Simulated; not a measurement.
This script makes an equation of state with a fit of Cu2Se, space group F-43m with the DFT code, driven from Python.

`cu2se.py`:
```python
import warnings

import dft as az
import numpy as np

vectors0 = np.array([
    [0.0, 2.92, 2.92],
    [2.92, 0.0, 2.92],
    [2.92, 2.92, 0.0],
])
sites = [
    ('Cu', (0.25, 0.25, 0.25)),
    ('Cu', (0.5, 0.5, 0.5)),
    ('Se', (0.0, 0.0, 0.0)),
]


def make_crystal(cell):
    crystal = az.Crystal(lattice=az.Lattice.of(cell))
    for symbol, position in sites:
        crystal = crystal.atom(symbol, position)
    return crystal


def main() -> None:
    warnings.simplefilter('ignore', az.DeckWarning)

    volumes, energies = [], []
    for scale in np.linspace(0.9, 1.1, 9):
        cell = vectors0 * scale ** (1 / 3)
        model = (
            make_crystal(cell).calculation()
            .functional('PBEsol')
            .basis(420, density_ratio=4)
            .occupations('Fermi-Dirac')
            .mixing('msr1')
            .scf(extra_bands=6)
            .kpoints(5, 5, 5)
        )
        summary = model.run(threads=1, pin='off').report
        volumes.append(abs(np.linalg.det(cell)) / len(sites))
        energies.append(summary['free_energy_ev'] / len(sites))
        print(f'V = {volumes[-1]:8.4f} A^3/atom  F = {energies[-1]:.5f} eV/atom')

    x = np.array(volumes) ** (-2 / 3)
    poly = np.polynomial.Polynomial.fit(x, energies, 3).convert()
    roots = poly.deriv().roots()
    x0 = min((r.real for r in roots if abs(r.imag) < 1e-9 and poly.deriv(2)(r.real) > 0), key=lambda r: abs(r - x.mean()))
    v0 = x0 ** -1.5
    b0 = 4 / 9 * poly.deriv(2)(x0) * v0 ** (-7 / 3) * 160.21766
    b1 = 4 + 2 / 3 * x0 * poly.deriv(3)(x0) / poly.deriv(2)(x0)
    print(f'V0 = {v0:.4f} A^3/atom, B0 = {b0:.1f} GPa, dB/dP = {b1:.2f}')


if __name__ == '__main__':
    main()
```

Its results, one of them left out:

| V (Å³/atom) | F less the lowest row shown (meV/atom) |
| --- | --- |
| 14.938 | ? |
| 15.353 | 0.00 |
| 15.768 | 2.69 |
| 16.183 | 11.74 |
| 16.598 | 26.27 |
| 17.013 | 45.47 |
| 17.428 | 68.61 |
| 17.843 | 95.15 |
| 18.258 | 124.48 |

What is the missing energy at 14.938 Å³ an atom?

A third-order Birch-Murnaghan fit, E = E0 + (9 V0 B0 / 16) [(t - 1)³ B' + (t - 1)² (6 - 4t)] with t = (V0/V)^(2/3), through the 8 rows shown gives V0 = 15.403 Å³, B0 = 105.3 GPa, B' = 4.90 and E0 = -0.05 meV. At V = 14.938 Å³, t = 1.02062, and the fit extrapolates to 4.84 meV. The run gave 4.80 meV, a miss of 0.05 meV.

What to keep in mind:
- The settings weren't tested for convergence.
- Spin is left out of this run.
- For a metal this k-point mesh is coarse: on a finer one energies can move by several to tens of meV an atom and pressures by half a GPa or more, differences at one mesh by less.
- The starting cell is as deposited in a crystallographic database; the results hold for this polymorph, which needn't be the stable one.
- Run time: 12 s on 1 thread of Arm Neoverse V2, with other jobs on the host, peak memory 0.38 GiB.
